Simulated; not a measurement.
**CsCl (Pm-3m)**

These are results of DFT r2SCAN, scalar-relativistic, plane waves, PAW, not measurements.

Settings: cutoff 500 eV, Γ-centred mesh 6×6×6 on the computed 2-atom cell, Gaussian smearing of 0.02 eV; no spin polarisation.

The structure is relaxed at this level of theory with its symmetry kept.

```cif
data_structure
_symmetry_space_group_name_H-M 'Pm-3m'
_symmetry_Int_Tables_number 221
_cell_length_a 4.1402
_cell_length_b 4.1402
_cell_length_c 4.1402
_cell_angle_alpha 90.000
_cell_angle_beta 90.000
_cell_angle_gamma 90.000
_cell_volume 70.97
loop_
_atom_site_label
_atom_site_type_symbol
_atom_site_symmetry_multiplicity
_atom_site_Wyckoff_symbol
_atom_site_fract_x
_atom_site_fract_y
_atom_site_fract_z
_atom_site_occupancy
Cs1 Cs 1 a 0.00000 0.00000 0.00000 1
Cl1 Cl 1 b 0.50000 0.50000 0.50000 1
```

(1) Formation energy from the elements' standard states (uncorrected)?

(2) Generalised Kohn–Sham band gap?

(3) Löwdin character of the top 1 eV of the valence band?

(4) Electron masses at the edge by Cartesian direction of the standard setting (m_e; degenerate bands sorted by energy; no spin-orbit coupling)?

(5) Hole masses at the edge by Cartesian direction of the standard setting (m_e; degenerate bands sorted by energy; no spin-orbit coupling)?

(6) Bulk modulus?

(7) Its pressure derivative?

(8) Electronic dielectric constant xx, yy, zz of the standard setting (independent particles)?

(9) Bader charges (e)?

Spin-orbit coupling is left out, which matters for the bands of heavy elements.

Answers

(1) -2.248 eV/atom.

(2) 5.91 eV, direct at Γ.

(3) Cl 3p 95 %.

(4) x: 1.3, 0.36; y: 1.3, 0.36; z: 1.3, 0.36.

(5) x: 4.2, 4.2, 0.63; y: 4.2, 4.2, 0.63; z: 4.2, 4.2, 0.63.

(6) 18.3 GPa.

(7) 5.2.

(8) 2.9, 2.9, 2.9.

(9) Cs (1 in the cell) 0.85, Cl (1 in the cell) -0.85.

Cost: 12 runs of about 1.4 core-minutes in all, on Arm Neoverse V2 (shared hosts).